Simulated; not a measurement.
Runs of the program on SrMn2As2. The structure is trigonal, space group P-3m1 (No. 164). Conventional cell: a = 4.076 Å, b = 4.076 Å, c = 7.351 Å, α = 90.00°, β = 90.00°, γ = 120.00°. Around Sr (site symmetry -3m) lie 6 As at 3.14 Å. As (site symmetry 3m) has 4 Mn at 2.43 to 2.48 Å as nearest neighbours. Around Mn (site symmetry 3m) lie 4 As at 2.43 to 2.48 Å. The cell is a database's computed one.

```tsv
cell	target pressure (GPa)	gap on the mesh (eV)	pressure (GPa)	moment (μB)
relaxed to 2 GPa	2	none	2.0	(a)
relaxed to 10 GPa	10	none	10.0	3.89
relaxed to 20 GPa	20	none	20.0	(b)
relaxed to 30 GPa	30	none	30.0	3.01
relaxed to 5 GPa	5	none	5.0	4.24
```

Alike in all rows: task relaxation of cell and atoms; level PBEsol; potentials or basis built-in PAW; spin collinear, ferromagnetic start; k mesh 8 × 8 × 4; cutoff (eV) 420; smearing fermi-dirac 0.05 eV.

**Question.** Estimate the missing entries.

**Answer.** (a) 4.44; (b) 3.48.

Caveats: the plane-wave basis is chosen anew once the cell has moved, so the energies of steps on either side of that aren't comparable; only a ferromagnetic start was run, and an antiferromagnetic order may lie lower in energy; the PAW data sets come from PBE, with cores solved anew for the run's functional, which leaves a small shift of forces and pressure.

A k mesh can miss the band edges, and the runs leave out spin-orbit coupling on As, Sr.

A gap of «none» marks a metal or a gap under the smearing width.

Run times: 5 timed runs behind this (PBEsol cell relaxation; inputs of 5 atoms) took 29 to 38 s of wall time each (median 29 s), on 2 threads of AMD EPYC 9R45 (Zen 5). Launch command: `dft run input.yaml --threads 2 --pin off --max-ram 5632MiB --backend cpu --events-out ev --progress --plain --runs-dir out`. The hosts were shared, so the times are rough. The program was a development build.
